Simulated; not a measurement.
# BN, space group Pnma: a Berry-phase polarisation

Program: the Python package of the program (0.2.0).

Typed at the interpreter:
```pycon
>>> import dft as az
>>> import numpy as np
>>> vectors = np.array([
...     [4.880089, 0.0, 0.0],
...     [0.0, 2.591464, 0.0],
...     [0.0, 0.0, 4.292049],
... ])
>>> cell = (
...     az.Lattice.of(vectors)
...     .atom("B", [0.659587, 0.75, 0.092904])
...     .atom("B", [0.840413, 0.25, 0.592904])
...     .atom("B", [0.159587, 0.75, 0.407096])
...     .atom("B", [0.340413, 0.25, 0.907096])
...     .atom("N", [0.82113, 0.75, 0.393514])
...     .atom("N", [0.17887, 0.25, 0.606486])
...     .atom("N", [0.67887, 0.25, 0.893514])
...     .atom("N", [0.32113, 0.75, 0.106486])
... )
>>> cell.resolved().sites[-1]
Site(symbol='N', position=(0.32113, 0.75, 0.106486), moment=None, axis=None, held=None, saved=None)
>>> def berry(structure):
...     return (
...         structure.calculation()
...         .basis(16 * az.Ha)
...         .kpoints(3, 6, 4, center="gamma")  # sampling of the Brillouin zone
...         .scf(tolerance=1e-08)
...         .functional("pbesol")
...         .occupations("fixed")
...         .polarization()
...         .run()
...         .polarization()
...     )
...
>>> vectors = np.array(cell.lattice.vectors)
>>> shifted = cell.move(4, to=np.array(cell.sites[4].position) + 0.03 * np.linalg.inv(vectors)[0])
>>> before, after = berry(cell), berry(shifted)

>>> for label, p in (("as typed", before), ("shifted", after)):
...     print(label, "reduced polarisation:", [round(axis.reduced, 4) for axis in p.axes], "modulo", p.modulus)
...
as typed reduced polarisation: [16.0, 16.0, 16.0] modulo 1
shifted reduced polarisation: [15.9874, 16.0, 15.9975] modulo 1
>>> # take the change on the nearest branch, then turn it into a dipole per cell
>>> change = np.array([b.reduced - a.reduced for a, b in zip(before.axes, after.axes)])
>>> change -= before.modulus * np.round(change / before.modulus)
>>> dipole = change @ vectors
>>> print("dipole change (e A):", np.round(dipole, 4) + 0.0)
dipole change (e A): [-0.0616  0.     -0.0109]
>>> print("column of the Born charge of", cell.sites[4].symbol, "for a shift along x:", np.round(dipole / 0.03, 2) + 0.0)
column of the Born charge of N for a shift along x: [-2.05  0.   -0.36]
```

This cell is a computed structure, which may not be the phase found in nature. Polarisation is defined up to a quantum, so only the change along a continuous path has meaning. Finished in 15 s on 1 thread of Arm Neoverse V2, on a shared host, peak memory 0.4 GiB.

(Lines on the test bed's own set-up are left out of the output.)
